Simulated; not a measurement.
# HfS2 under changes of volume

One of the cells (23.157 Å³/atom); the others are scaled copies at fixed shape and fractional positions:

```
Hf S
1.0
     3.63966    0.00000    0.00000
    -1.81983    3.15204    0.00000
     0.00000    0.00000    6.05556
Hf S
1 2
Direct
  0.00000 0.00000 0.00000
  0.33333 0.66667 0.23605
  0.66667 0.33333 0.76395
```

The cell is a database's computed one.

- Program: an electronic-structure code
- Functional: LDA
- Potentials or basis: built-in PAW
- Cutoff: 420 eV (not typed: the program's choice for these potentials)
- k mesh: 8 × 8 × 5
- Occupations: fermi-dirac, width 0.05 eV
- Spin: no spin polarisation

| volume (Å³/atom) | energy over the lowest point (meV/atom) | pressure (GPa) | gap on the mesh (eV) | largest force (eV/Å) |
| --- | --- | --- | --- | --- |
| 21.768 | 2.96 | 2.2 | 0.97 | 0.581 |
| 22.231 | 0.00 | -0.1 | 1.00 | 0.297 |
| 22.694 | 3.20 | -2.1 | 1.02 | 0.033 |
| 23.157 | 11.96 | -3.9 | 1.04 | 0.212 |
| 23.620 | 25.72 | -5.6 | 1.06 | 0.440 |
| 24.084 | 43.98 | -7.0 | 1.08 | 0.652 |
| 24.547 | ? | ? | ? | ? |

**Question.** What does the run at 24.547 Å³/atom give?

**Answer.** Energy over the lowest point 66.30 meV/atom; pressure -8.4 GPa; gap on the mesh 1.10 eV; largest force 0.848 eV/Å.

Worked out: A Birch-Murnaghan fit of order 3 (a polynomial in V^(-2/3)) to the other rows has its minimum at 22.21 Å³/atom with B0 = V·E''(V) = 103 GPa and B' = 4.2 at fixed shape and positions, which overstates the stiffness. It gives 66.24 meV/atom at 24.547 Å³/atom, against the run's 66.30, and -dE/dV = -8.4 GPa, against -8.4. A straight line through the other rows of the gap, of slope 1.06 eV per unit of ln V, extrapolates to 1.10 eV, against the run's 1.10.

Energies are extrapolated to zero smearing.

Caveats: odd divisions of the mesh miss points on the zone boundary, where band edges often lie, so the gap on the mesh can be too wide; spin-orbit coupling is left out, which moves the levels of the heavy elements; the PAW data sets come from PBE, with cores solved anew for the run's functional, which leaves a small shift of forces and pressure.

A mesh can miss the band edges.

Run times: 7 timed runs behind this (LDA single point; inputs of 3 atoms) took 2.1 to 3.5 s of wall time each (median 2.9 s), on one thread of Intel Xeon at 2.3 GHz. Launch command: `dft run input.yaml --threads 1 --pin off --max-ram 3584MiB --backend cpu --events-out ev --progress --plain --runs-dir out`. The hosts were shared, so the times are rough. The program was a development build.
